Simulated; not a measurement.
# LuPO4: gradients before and after relaxing the atoms

Start: a structure deposited in the COD (listed for 573 K).

Space group I4_1/amd:1 (No. 141); a = 6.7989, c = 5.9664 Å.

| site | Wyckoff | site symmetry | x | y | z |
| --- | --- | --- | --- | --- | --- |
| Lu | 4a | -4m2 | 0.0000 | 0.5000 | 0.2500 |
| P | 4b | -4m2 | 0.0000 | 0.0000 | 0.5000 |
| O | 16h | .m. | 0.0000 | 0.1785 | 0.3432 |

One atom of each set is listed; the run and its k-mesh use a cell of 12 atoms with edges of 5.66, 5.66, 5.66 Å.

All values are calculated (DFT, PBE, plane waves and PAW (field gradients read without the response of the frozen cores, which leaves them typically 4 to 6 % off), scalar-relativistic, 420 eV cutoff, Γ-centred 5×5×5 k-points, Fermi–Dirac smearing 0.02 eV), not measured.

The largest force at the start is 0.98 eV/Å. Relaxing the ions at fixed cell moves them by 0.037 Å at most (atom 11, O) and 0.030 Å rms.

| site | moved (Å) | first shell before | first shell after | V_zz before (10²¹ V/m²) | η before |
| --- | --- | --- | --- | --- | --- |
| Lu | 0.000 | 8 O at 2.26–2.38 Å | 8 O at 2.25–2.35 Å | -0.45 | 0.00 |
| P | 0.000 | 4 O at 1.53 Å | 4 O at 1.55 Å | -0.38 | 0.00 |
| O | 0.037 | 1 P at 1.53 Å, 2 Lu at 2.26–2.38 Å | 1 P at 1.55 Å, 2 Lu at 2.25–2.35 Å | 9.07 | 0.30 |

**Question.** What are V_zz and η after the relaxation?

**Answer.** 

| site | V_zz after | η after | change of V_zz |
| --- | --- | --- | --- |
| Lu | -3.05 | 0.00 | -2.60 |
| P | -0.80 | 0.00 | -0.42 |
| O | 9.53 | 0.21 | +0.46 |

The largest change of V_zz is on Lu, from -0.45 to -3.05. In per cent, |V_zz| changes by +5 on O (all sites that start above 0.5).

Without spin–orbit coupling the gradients at and beside Lu can be off by some per cent, at some sites by more.
Before: At this cell the PBE pressure is 6 GPa, so with PBE the cell would grow if it were relaxed.

Cost: of two timed runs behind this (inputs of 12 atoms), the shorter took 9 s of wall time and the longer 27 s, on one thread of Intel Xeon 6975P-C (Granite Rapids). Launch command: `dft run input.yaml --threads 1 --pin off --max-ram 3072MiB --backend cpu --events-out ev --progress --plain --runs-dir out`. The hosts were shared, and the program was a development build.
